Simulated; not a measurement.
## Co3W: how the energy converges with the cutoff

Co3W, P6_3/mmc, a = 5.120 Å, c = 4.120 Å. The structure is a COD entry; whether it is the stable form wasn't checked. The program: PBE, PAW, cutoff varied, Γ-centred 12×12×10 mesh on 8 atoms, Gaussian smearing 0.10 eV; collinear spin, largest moment 0.4 μB. Single points at one geometry, the cutoff alone changed; ΔE is the energy at zero smearing over the run at 700 eV. The runs at 150, 200 eV ended in another magnetic state and are left out. The runs up to 380 eV lie under the cutoff recommended for these PAW datasets.

```tsv
cutoff (eV)	ΔE (meV/atom)
250	3320.01
300	432.39
350	40.31
380	8.83
420	2.98
460	1.88
520	0.72
600	?
```

Task: Assume ΔE falls exponentially with the cutoff, fit y = ln ΔE against x, the cutoff in eV, to the other rows, and predict the missing value.

Result: y = 8.108, 6.069, 3.697, 2.178, 1.092, 0.631, -0.329. Means x = 382.9, y = 3.0637; Σ(Δx)² = 51743, ΣΔxΔy = -1664; the slope is their ratio. y = 15.37 − 0.03215 x, a factor of ten per 72 eV. At 600 eV this gives ΔE = 0.02 meV/atom. The run gave 0.32, a ratio of 0.06. Between neighbouring rows the decay runs from a factor of ten per 45 eV to one per 227 eV, so one exponential is only a rough guide. The fast fall gives way to a slow tail, so a fit to low cutoffs promises convergence too early.

Timing: 11 of the runs behind this (PBE single point; inputs of 8 atoms) took 2.3 to 6.7 min of wall time each (median 3.6 min), on 2 threads of AMD EPYC (Zen 3) or Intel Xeon at 2.5 GHz (Skylake/Cascade Lake). Launch command: `dft run input.yaml --threads 2 --pin off --max-ram 5120MiB --backend cpu --events-out ev --progress --plain --runs-dir out`. The hosts were shared, so the times are rough. The program was a development build.
